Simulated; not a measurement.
**Pressure coefficients of RbH**

```
Rb H
1.0
     0.00000    3.00408    3.00408
     3.00408    0.00000    3.00408
     3.00408    3.00408    0.00000
Rb H
1 1
Direct
  0.50000 0.50000 0.50000
  0.00000 0.00000 0.00000
```

Structure from Materials Project entry mp-24721 (possibly hypothetical), not relaxed further.

Level of theory: DFT, r2SCAN, all-electron LAPW, scalar-relativistic.

Settings: a Γ-centred 8×8×8 k mesh, Fermi–Dirac smearing of 0.03 eV, basis error target 0.25 meV/atom, no spin polarisation.

The cell is scaled evenly with fractional coordinates held. Semilocal gaps are too small, but their slopes carry over better.

```tsv
V/V(cell)	P (GPa)	gap on the k mesh (eV)
0.9405	0.80	3.288
0.9700	0.36	3.307
1.0000	-0.02	3.322
1.0300	-0.36	3.334
```

From the rows at 0.9700 and 1.0300, what is the bulk modulus at the cell's volume?

B = −ΔP/Δln V = −[(-0.36) − (0.36)]/0.06002 = 12.0 GPa.

What are the gap's volume deformation potential and pressure coefficient?

dEg/dln V = (3.334 − 3.307)/0.06002 = 0.45 eV, and dEg/dP = −(dEg/dln V)/B = -38 meV/GPa: pressure narrows the gap.

Predict the row at V/V(cell) = 1.0600. How far is a linear estimate of P off?

P = -0.65 GPa, gap 3.342 eV. The linear estimate P(cell) − B ln(V/V(cell)) = -0.72 GPa misses by 0.07 GPa, since the modulus falls on expansion.

Cost: 5 timed runs behind this (inputs of 2 atoms) needed 8 to 11 s of wall time each (median 8.6 s), on one thread (processor not recorded). The program was a development build.
